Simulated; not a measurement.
Input and command of a calculation (plane waves; scalar-relativistic PAW potentials unless the input names others):

```yaml
crystal:
  lattice:
    - [4.0462310794, -0.0381724735, -0.042231222]
    - [-0.0579324149, 2.8717738044, 2.7924340596]
    - [-0.0035768215, -2.9842616043, 2.9024087315]
  atoms:
    - { symbol: Zr, position: [0.4904007101, 0.4742314807, 0.4871311564] }
    - { symbol: Pb, position: [-8.8782e-06, 0.0559329845, 0.0484251999] }
    - { symbol: O, position: [0.5225483407, 0.4262081271, 0.9594541085] }
    - { symbol: O, position: [0.5061486395, 1.0142711936, 0.4501882829] }
    - { symbol: O, position: [-0.019088812, 0.4223562141, 0.4478012522] }
basis:
  ecutwfc: 420
kpoints:
  mp_grid: { grid: [6, 5, 7] }
hamiltonian:
  xc: pbesol
scf:
  occupations: { method: gaussian, width: 0.05 }
  max_iter: 100
output:
  forces: true
  eigenvalues: true
  stress: true
```

```bash
dft run input.yaml --threads 1 --pin off --max-ram 2560MiB --backend cpu --events-out ev --progress --plain --runs-dir out
```

Abridged log:
```
Pseudopotentials: kind: paw
Pseudopotential: Zr, paw, valence charge 12, recommended cutoff 420 eV (normal)
Pseudopotential: Pb, paw, valence charge 14, recommended cutoff 420 eV (normal)
Pseudopotential: O, paw, valence charge 6, recommended cutoff 420 eV (normal)
Functional definition: PBEsol
Crystal: 5 atoms, lattice volume = 67.430 Å³
Basis set: ecut = 420 eV, 1323 PW (Γ), exchange–correlation on 60×54×60 points (8 copies of the dense FFT grid, shifted against one another)
Bands: 27, of which v1, the nominal top of the filled ones, is band 22 counted from 1 (21 counted from 0)
Symmetry: 1 space group operations
Space group: P1 (ITA 1), of the structure as read, at distance tolerance 4.1e-5 Å
k-points: 106 of 210 (time reversal used)
Initial density: superposition of atomic densities (neutral atoms: chi_scale 0, normalization atom), corrected by the library's trained network
Initial wavefunctions: pseudopotential atomic-orbital guess
Functional: x = pbesol(κ = 0.804, μ = 0.12345679), c = pbesol(β = 0.046)
SCF iter   1: F=—  HF=-17570.093132 eV  |F-HF|=—  |Δ(HF+E_count)|=         —  Δρ=1.76e-2  dr2=1.83e-1  ethr=1.77e-3  ⟨swp⟩=6.3  Hψ=14074  notcnv=0
SCF iter   2: F=—  HF=-17570.052286 eV  |F-HF|=—  |Δ(HF+E_count)|=   4.08e-2  Δρ=4.60e-3  dr2=1.60e-2  ethr=4.16e-4  ⟨swp⟩=2.7  Hψ=5038  notcnv=0  defer=106
SCF iter   3: F=—  HF=-17570.048749 eV  |F-HF|=—  |Δ(HF+E_count)|=   3.54e-3  Δρ=1.21e-3  dr2=8.57e-4  ethr=3.65e-5  ⟨swp⟩=2.0  Hψ=3807  notcnv=0
automatic band count: iteration 3 solves 26 bands in place of 27: the levels show a gap, and the empty bands left out lie too high to hold charge; the band table lists the bands solved (type scf.n_extra_bands for more)
SCF iter   4: F=—  HF=-17570.048588 eV  |F-HF|=—  |Δ(HF+E_count)|=   1.61e-4  Δρ=1.34e-4  dr2=1.04e-5  ethr=1.95e-6  ⟨swp⟩=2.0  Hψ=3754  notcnv=0
SCF iter   5: F=—  HF=-17570.048724 eV  |F-HF|=—  |Δ(HF+E_count)|=   1.35e-4  Δρ=3.09e-5  dr2=8.17e-7  ethr=2.36e-8  ⟨swp⟩=2.0  Hψ=5081  notcnv=0
SCF iter   6: F=-17570.048724 eV  HF=-17570.048724 eV  |F-HF|=4.38e-9  |Δ(HF+E_count)|=   1.46e-7  Δρ=8.31e-6  dr2=4.14e-8  ethr=2.27e-10  ⟨swp⟩=7.8  Hψ=13599  notcnv=0
SCF 1 converged in 6 iterations: F = -17570.048724 eV  dr2 = 4.14e-8
SCF converged after 6 iterations
Free energy (F): -17570.048724 eV
Harris-Foulkes:  -17570.048724 eV  (|F-HF|=4.38e-9)
Internal energy: -17570.048724 eV  (E = F + TS)
E sigma→0 (E₀):  -17570.048724 eV
Fermi energy:    12.104381 eV
--- Forces (eV/Å), atoms counted from 1 ---
  atom   1  Zr    -0.51668618     2.39149691     3.18823889
  atom   2  Pb    -0.35983315     0.09441310    -1.50158928
  atom   3  O     -0.36763390    -0.28639280     1.21116671
  atom   4  O     -0.35286852    -2.97212603    -3.97222058
  atom   5  O      1.59703656     0.77256573     1.07448191
--- Stress (GPa, compression-positive) ---
       16.162543       1.212031       2.344886
        1.212031      13.893923       6.504088
        2.344887       6.504089      26.283010
  P = ⅓ Tr σ = 18.7798 GPa (187.798 kbar)
```

One setting here is unusual or wrong in general: a mesh that breaks the symmetry (kpoints.mp_grid.grid: [6, 6, 6] → [6, 5, 7]). For this cell it did little harm to the result: the run converged in 6 SCF iterations (reference: 6) with an energy at zero smearing 0.05 meV/atom below the reference's, pressure 18.78 GPa, largest force 4.974 eV/Å, gap on the mesh 2.84 eV. A reference run from the same start on usual settings converged with pressure 18.78 GPa, largest force 4.973 eV/Å, gap on the mesh 2.48 eV.

It took 15 s on 1 thread of Arm Neoverse V2 (shared host), peak memory 0.41 GiB.